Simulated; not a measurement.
**Calculated gradients around a point defect for BN with oxygen replacing N**

Defect: oxygen replacing N, cell charge +1, 36 atoms; a supercell of BN (space group P6_3/mmc) built from a COD entry, with the ions relaxed around the defect (PBE).

Space group P-6m2 (No. 187); a = 7.6200, c = 6.5980 Å, γ = 120.00°.

```
site  Wyckoff  site symmetry       x       y       z
  B1       1a           -6m2  0.0000  0.0000  0.0000
  B2       6l            m..  0.9999  0.3335  0.0000
  B6       1c           -6m2  0.3333  0.6667  0.0000
  B8       1e           -6m2  0.6667  0.3333  0.0000
 B10       3k            mm2  0.1149  0.8851  0.5000
 B12       3k            mm2  0.1121  0.5561  0.5000
 B14       3k            mm2  0.4453  0.2226  0.5000
   O       1b           -6m2  0.0000  0.0000  0.5000
 N20       6m            m..  0.9998  0.3322  0.5000
 N24       1d           -6m2  0.3333  0.6667  0.5000
 N26       1f           -6m2  0.6667  0.3333  0.5000
 N28       3j            mm2  0.1111  0.8889  0.0000
 N30       3j            mm2  0.1111  0.5555  0.0000
 N32       3j            mm2  0.4444  0.2222  0.0000
```

One atom of each set is listed.

Computed with an electronic-structure code: DFT, PBE, plane waves and PAW (field gradients read without the response of the frozen cores, which leaves them typically 4 to 6 % off), scalar-relativistic, 420 eV cutoff, Γ-centred 4×4×4 k-points, Fermi–Dirac smearing 0.01 eV, cell charge +1.

C_Q = eQV_zz/h, which is 24.18 MHz for Q = 1 b and V_zz = 10²¹ V/m²; η = (V_xx − V_yy)/V_zz.

Moments used: Q(17O) = -25.58 mb; Q(11B) = 40.59 mb; Q(14N) = 20.44 mb.

(1) List the sites by distance from the defect with their parameters.

Results:

(1) The run is not spin-polarised.

```
site  atoms alike  distance (Å)  V_zz (10²¹ V/m²)     η  C_Q (MHz)
   O            1          0.00             -9.78  0.00       6.05
 B10            3          1.52             -2.72  0.67      -2.67
 N20            6          2.53             -1.28  0.55     -0.631
 B14            3          2.94              2.90  0.09       2.84
  B1            1          3.30              2.84  0.00       2.79
 N28            3          3.61             -0.43  0.15     -0.214
 B12            3          3.88              2.83  0.09       2.78
  B2            6          4.16              2.87  0.02       2.82
 N24            1          4.40             -0.84  0.00     -0.418
 N26            1          4.40             -1.03  0.00     -0.509
 N32            3          4.41             -0.52  0.04     -0.257
 N30            3          5.09             -0.56  0.01     -0.276
  B6            1          5.50              2.88  0.00       2.83
```

The nearest sites are listed, then the nearest (where missing) and the farthest of each element: 13 of 14 sites, with |V_zz| up to 2.88 on the others.

In the pure host the sites of B and N aren't cubic and carry a gradient already, which isn't given here, so their values aren't the defect's effect alone.

The impurity has 3 B at 1.52 Å.

The defect repeats with the cell of 36 atoms, so it feels its images. B1, N28, B12, B2, N24, N26 and N32 and others lie about as near to a second image as to the first, so V_zz and η there (zeros too) aren't those beside a lone defect. The relaxation keeps the site symmetry -6m2 of the start, so the impurity can't leave its site; a start off the site could end lower. A uniform background compensates the cell's charge. The cell keeps the host's lattice, and with the defect in it the PBE pressure is -5 GPa (in a charged cell this depends on the convention for the mean potential).

The relaxation (4 steps) took 34 s of wall time (2 min of CPU time) and 1.3 GiB at its peak, on 4 threads of Intel Xeon Platinum 8259CL CPU @ 2.50GHz (Skylake/Cascade Lake) (x86_64; 16 cores open to the job, memory cap 8.0 GiB, no GPU), a shared host with a load of 0.6 a core.
